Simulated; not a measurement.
**LaHg: pressure against volume**

An exercise on one series of results from a longer session: the logs are not shown, and one member is left open.

Method: DFT PBE, scalar-relativistic.

## Starting point

Symmetry: Pm-3m, No. 221, cubic system. The conventional cell has a = 3.837 Å, b = 3.837 Å, c = 3.837 Å, α = 90.00°, β = 90.00°, γ = 90.00°. Around La (site symmetry m-3m) lie 8 Hg at 3.32 Å. Hg (site symmetry m-3m) has 8 La at 3.32 Å as nearest neighbours.

Coordinates:

```
CELL_PARAMETERS angstrom
3.83700 0.00000 0.00000
0.00000 3.83700 0.00000
0.00000 0.00000 3.83700
ATOMIC_POSITIONS crystal
La 0.50000 0.50000 0.50000
Hg 0.00000 0.00000 0.00000
```

The structure is an experimental refinement, used without relaxation.

Atoms are numbered in the order of the input: La1, Hg2.

The first run:

File input.yaml:

```yaml
crystal:
  lattice:
    - [3.7593382122, 0.0, 0.0]
    - [0.0, 3.7593382122, 0.0]
    - [0.0, 0.0, 3.7593382122]
  atoms:
    - { symbol: La, position: [0.5, 0.5, 0.5] }
    - { symbol: Hg, position: [0.0, 0.0, 0.0] }
kpoints:
  mp_grid: { grid: [11, 11, 11] }
scf:
  occupations: { method: fermi_dirac, width: 0.03 }
hamiltonian:
  xc: pbe
  pseudopotentials: { kind: all_electron, lapw: { basis_error: 0.00025 } }
output:
  forces: true
  stress: true
  eigenvalues: true
```

Among the steps run: Volume × 0.9405, LAPW; Volume × 0.9405, PAW; Volume × 0.9405, crystal datasets; Volume × 0.98, LAPW; Volume × 0.98, PAW; Volume × 1.02, LAPW; Volume × 1.02, PAW; Volume × 1.06, LAPW; Volume × 1.06, PAW; Volume × 1.06, crystal datasets.

One table of the session follows, with a row left open; its other results are not shown here.

```
          method  volume (Å³/atom)  pressure (GPa)
            LAPW            26.565            7.88
            LAPW            27.680            4.79
            LAPW            28.245            3.45
            LAPW            28.810               ?
            LAPW            29.940            0.13
             PAW            26.565            7.86
             PAW            27.680            4.78
             PAW            28.245            3.43
             PAW            28.810            2.21
             PAW            29.940            0.12
crystal datasets            26.565            7.88
crystal datasets            28.245            3.45
crystal datasets            29.940            0.13
```

Q: Estimate the row for LAPW, 28.810 from the others.

**Answer.** pressure (GPa): 2.23. In the column «pressure (GPa)» it lies between PAW, 28.810 (2.21) and PAW, 28.245 (3.43).

To keep in mind: Warnings in the runs' records: gradients without spin orbit, crystal datasets made.

Run times: 13 timed runs behind this (inputs of 2 atoms) needed 5.5 to 36 s of wall time each (median 14 s), on one thread (processor not recorded). The program was a development build.
